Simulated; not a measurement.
VRu: enthalpy against pressure

VRu, Pm-3m, a = 2.971 Å. The structure is a COD entry; whether it is the stable form wasn't checked. The program: PBEsol, PAW, 420 eV, Γ-centred 14×14×14 mesh on 2 atoms, Gaussian smearing 0.10 eV; collinear spin, largest moment 0.3 μB. Cell and atoms are relaxed at each pressure, and no other structure is tried, so the rows at high pressure may lie past a change of phase. y is the enthalpy over the state at zero pressure; there V0 = 13.115 Å³/atom. The pressures are the targets, met within 0.04 GPa.

| P (GPa) | y (eV/atom) |
| --- | --- |
| -1.0 | -0.0820 |
| 0.0 | 0.0000 |
| 1.0 | 0.0817 |
| 4.0 | 0.3251 |
| 12.0 | 0.9620 |
| 25.0 | ? |
| 50.0 | 3.8023 |
| 90.0 | 6.5537 |

Q: Fit y = c1 P + c2 P² + c3 P³ to the other rows, say what c1 and c2 mean, and predict the missing value.

A: Least squares on the rows shown. y = 0.081706 P − 0.00013129 P² + 3.6158×10⁻⁷ P³. Since dH/dP = V, c1 is V0: 0.081706 eV/GPa × 160.2 = 13.089 Å³ against 13.115; c2 = −V0/(2B0) gives B0 = 311 GPa, where a Birch–Murnaghan fit to the volumes of the same runs (not shown) gives 269 GPa: a cubic over this range folds the higher terms into c2. At P = 25.0 the fit asked for gives 1.9662 eV/atom. The run gave 1.9646 eV/atom, so the fit is 0.0016 eV/atom too high, 0.024 % of the span of the series, against an rms of 0.0002 eV/atom on the fitted rows. With a term in P⁴ added, a fit to the same known rows predicts 1.9643 eV/atom, so most of the miss is curvature that the known rows already hold. The records add, with no proof that it causes the miss: the largest moment runs from 0.00 to 0.32 μB along the series.

The largest moment runs from 0.00 to 0.32 μB along the series, so B0 and B0′ hold the change of the moment too.

The mesh isn't the same in all rows (14×14×14, 16×16×16).

Run times: 8 of the runs behind this (inputs of 2 atoms) took 19 to 65 s of wall time each (median 41 s), on one thread of Arm Neoverse V1. Among them: PBEsol cell relaxation, 65 s. Launch command: `dft run input.yaml --threads 1 --pin off --max-ram 2560MiB --backend cpu --events-out ev --progress --plain --runs-dir out`. The hosts were shared, so the times are rough. The program was a development build.
